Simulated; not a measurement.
Input and command of a calculation (plane waves; scalar-relativistic PAW potentials unless the input names others):

```yaml
crystal:
  lattice:
    - [2.56683487, 0.0, 0.0]
    - [-1.28341743, 2.2229442, 0.0]
    - [0.0, 0.0, 3.5698212]
  atoms:
    - { symbol: Al, position: [0.3333333333, 0.6666666667, 0.75] }
    - { symbol: Al, position: [0.6666666667, 0.3333333333, 0.25] }
    - { symbol: "N", position: [0.3333333333, 0.6666666667, 0.25] }
    - { symbol: "N", position: [0.6666666667, 0.3333333333, 0.75] }
basis:
  ecutwfc: 420
kpoints:
  mp_grid: { grid: [12, 12, 6] }
hamiltonian:
  xc: pbesol
scf:
  occupations: { method: gaussian, width: 0.05 }
  max_iter: 60
output:
  forces: true
  eigenvalues: true
  stress: true
```

```bash
dft run input.yaml --threads 1 --pin off --max-ram 2560MiB --backend cpu --events-out ev --progress --plain --runs-dir out
```

Abridged log:
```
Pseudopotentials: kind: paw
Pseudopotential: Al, paw, valence charge 3, recommended cutoff 420 eV (normal)
Pseudopotential: N, paw, valence charge 5, recommended cutoff 420 eV (normal)
Functional definition: PBEsol
Crystal: 4 atoms, lattice volume = 20.369 Å³
Basis set: ecut = 420 eV, 425 PW (Γ), exchange–correlation on 36×36×48 points (8 copies of the dense FFT grid, shifted against one another)
Bands: 12, of which v1, the nominal top of the filled ones, is band 8 counted from 1 (7 counted from 0)
Symmetry: 24 space group operations
Space group: P63/mmc (ITA 194), of the structure as read, at distance tolerance 2.7e-5 Å
k-points: 76 of 864
Initial density: superposition of atomic densities (neutral atoms: chi_scale 0, normalization atom), corrected by the library's trained network
Initial wavefunctions: pseudopotential atomic-orbital guess
Functional: x = pbesol(κ = 0.804, μ = 0.12345679), c = pbesol(β = 0.046)
SCF iter   1: F=—  HF=-1793.385583 eV  |F-HF|=—  |Δ(HF+E_count)|=         —  Δρ=3.58e-2  dr2=1.76e-1  ethr=1.77e-3  ⟨swp⟩=7.2  Hψ=7340  notcnv=0
SCF iter   2: F=—  HF=-1793.291867 eV  |F-HF|=—  |Δ(HF+E_count)|=   9.37e-2  Δρ=1.03e-2  dr2=1.67e-2  ethr=1.10e-3  ⟨swp⟩=2.9  Hψ=2358  notcnv=0
SCF iter   3: F=—  HF=-1793.278248 eV  |F-HF|=—  |Δ(HF+E_count)|=   1.36e-2  Δρ=3.67e-3  dr2=1.84e-3  ethr=1.04e-4  ⟨swp⟩=2.3  Hψ=1321  notcnv=0
SCF iter   4: F=—  HF=-1793.276614 eV  |F-HF|=—  |Δ(HF+E_count)|=   1.63e-3  Δρ=2.89e-4  dr2=4.50e-6  ethr=1.15e-5  ⟨swp⟩=2.6  Hψ=1548  notcnv=0
SCF iter   5: F=—  HF=-1793.277487 eV  |F-HF|=—  |Δ(HF+E_count)|=   8.73e-4  Δρ=2.44e-5  dr2=6.23e-8  ethr=6.25e-10  ⟨swp⟩=7.1  Hψ=6834  notcnv=0
SCF iter   6: F=-1793.277487 eV  HF=-1793.277487 eV  |F-HF|=5.18e-10  |Δ(HF+E_count)|=   8.16e-9  Δρ=6.29e-6  dr2=2.26e-9  ethr=3.89e-10  ⟨swp⟩=3.0  Hψ=3616  notcnv=0
SCF 1 converged in 6 iterations: F = -1793.277487 eV  dr2 = 2.26e-9
SCF converged after 6 iterations
Free energy (F): -1793.277487 eV
Harris-Foulkes:  -1793.277487 eV  (|F-HF|=5.18e-10)
Internal energy: -1793.277487 eV  (E = F + TS)
E sigma→0 (E₀):  -1793.277487 eV
Fermi energy:    21.331055 eV
--- Forces (eV/Å), atoms counted from 1 ---
  atom   1  Al     0.00000000     0.00000000     0.00000000
  atom   2  Al     0.00000000     0.00000000     0.00000000
  atom   3  N      0.00000000     0.00000000     0.00000000
  atom   4  N      0.00000000     0.00000000     0.00000000
--- Stress (GPa, compression-positive) ---
      609.348115       0.000000       0.000000
        0.000000     609.348115       0.000000
        0.000000       0.000000     287.777451
  P = ⅓ Tr σ = 502.1579 GPa (5021.579 kbar)
```

Q: The run was meant for a cell not far from equilibrium. Find the fault.

A: The fault is a lattice far too small (lattice vectors times 0.800). Setting it back cures it. The run converged all the same, with an energy at zero smearing 4.5 eV/atom above the reference's, pressure 502.16 GPa, largest force 0.000 eV/Å, gap on the mesh 2.31 eV, so convergence alone doesn't show that an input is right. A reference run of the cell with lattice vectors 3.2085 0.0000 0.0000; -1.6043 2.7787 0.0000; 0.0000 0.0000 4.4623 Å and the atoms in their places converged with pressure 2.22 GPa, largest force 0.000 eV/Å, gap on the mesh 2.98 eV.

Time: 1.6 s on 1 thread of Arm Neoverse V2 (shared host), peak memory 0.27 GiB.